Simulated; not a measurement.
I need a single point from an input typed as a dict of SiO2, space group P3_221. Use the program through its Python package. Settings: PBE, PAW, cutoff 490 eV, 4×4×3 k-points, fixed occupations.

```
CELL_PARAMETERS angstrom
4.91636 0.00000 0.00000
-2.45818 4.25769 0.00000
0.00000 0.00000 5.40840
ATOMIC_POSITIONS crystal
Si 0.46973 0.00000 0.66667
Si 0.00000 0.46973 0.33333
Si 0.53027 0.53027 0.00000
O 0.41354 0.26758 0.78558
O 0.73242 0.14596 0.45225
O 0.85404 0.58646 0.11891
O 0.26758 0.41354 0.21442
O 0.14596 0.73242 0.54775
O 0.58646 0.85404 0.88109
```

The script, `run_deck.py`:
```python
import dft as az
import numpy as np
import pandas as pd


def main() -> None:
    inputs = {
        "crystal": {
            "lattice": [[4.91636, 0.0, 0.0], [-2.45818, 4.257693, 0.0], [0.0, 0.0, 5.4084]],
            "atoms": [
                {"symbol": "Si", "position": [0.46973, 0.0, 0.666667]},
                {"symbol": "Si", "position": [0.0, 0.46973, 0.333333]},
                {"symbol": "Si", "position": [0.53027, 0.53027, 0.0]},
                {"symbol": "O", "position": [0.41354, 0.26758, 0.78558]},
                {"symbol": "O", "position": [0.73242, 0.14596, 0.452247]},
                {"symbol": "O", "position": [0.85404, 0.58646, 0.118913]},
                {"symbol": "O", "position": [0.26758, 0.41354, 0.21442]},
                {"symbol": "O", "position": [0.14596, 0.73242, 0.547753]},
                {"symbol": "O", "position": [0.58646, 0.85404, 0.881087]},
            ],
        },
        "kpoints": {"mp_grid": {"grid": [4, 4, 3]}},
        "hamiltonian": {"xc": "pbe"},
        "scf": {"occupations": {"method": "fixed"}},
        "basis": {"ecutwfc": "18 Ha"},
        "output": {"forces": True, "stress": True},
    }

    planned = az.Session.from_dict(inputs).plan(threads=1, pin="off")
    result = planned.execute()
    report = result.report

    n_atoms = len(report["lattice"]["sites"])
    print("F =", round(report["free_energy_ev"], 4), "eV for", n_atoms, "atoms")
    print("E(sigma -> 0) =", round(report["energy_sigma0_ev"], 4), "eV, TS =", round(report["entropy_ts_ev"], 5), "eV")
    print("closed by", report["closed_by"], "after", report["n_iterations"], "iterations")

    sigma = report["stress_gpa"]
    voigt = [sigma[0][0], sigma[1][1], sigma[2][2], sigma[1][2], sigma[0][2], sigma[0][1]]
    print("stress xx yy zz yz xz xy (GPa, compression positive):", " ".join(f"{s:.3f}" for s in voigt))
    print("P =", round(10 * float(np.mean(voigt[:3])), 2), "kbar")

    table = pd.DataFrame(report["forces_ev_ang"], columns=["fx", "fy", "fz"])
    table.insert(0, "atom", [site["symbol"] for site in report["lattice"]["sites"]])
    print(table.round(4).to_string())

    print("energy terms (eV)")
    for term, value in report["components"].items():
        if abs(value) > 1e-9:
            print(f"  {term:26s} {value:16.5f}")


if __name__ == "__main__":
    main()
```

```console
$ python run_deck.py
DeckWarning: the atoms were moved onto the symmetric positions of the space group found under crystal.symmetry.tolerance 1.0e-5 (fractional; no operation is sought that the atoms, as they stand in a round, miss by more than twice it, and no atom is moved by as much as it), and the run uses the moved positions. Before [...]
F = -5322.1553 eV for 9 atoms
E(sigma -> 0) = -5322.1553 eV, TS = 0.0 eV
closed by deck_thresholds after 6 iterations
stress xx yy zz yz xz xy (GPa, compression positive): 6.940 6.940 6.898 0.000 0.000 0.000
P = 69.26 kbar
  atom      fx      fy      fz
0   Si  0.0528  0.0000  0.0000
1   Si -0.0264  0.0457  0.0000
2   Si -0.0264 -0.0457 -0.0000
3    O -0.3289  0.0191 -0.1451
4    O  0.1480 -0.2944 -0.1451
5    O  0.1810  0.2753 -0.1451
6    O  0.1810 -0.2753  0.1451
7    O -0.3289 -0.0191  0.1451
8    O  0.1480  0.2944  0.1451
energy terms (eV)
  e_band                           -205.54186
  e_kinetic                        1209.89974
  e_local                         -2957.19193
  e_nonlocal                        362.37487
  e_hartree                        1061.09720
  e_xc                             -613.47177
  e_vxc                            -712.16199
  e_paw                           -2494.57334
  e_vpaw                           -230.66486
  e_augmentation_tail                 0.00755
  e_ewald                         -1890.29759
```
(Warnings from the package without file and line, shortened, repeats left out.)

Absolute energies stand on the zero of these potentials, so only differences at equal settings mean something. A total without «per atom» is that of the cell as typed. The energy terms are those on the plane-wave grid, with the one-centre PAW part apart; e_band, e_vxc and e_vpaw aren't summands of the total. At these settings the cell as given stands under about 7 GPa, so it isn't at this functional's equilibrium volume. The structure is a deposited one; some such entries were measured under pressure or heat, so a shift against it needn't be the functional's error alone. Levels are Kohn-Sham eigenvalues on this mesh. Wall time of the script: 3.6 s on 1 thread of Arm Neoverse V1, on a shared host, peak memory 0.41 GiB.

(Lines on the test bed's own set-up are left out of the output.)
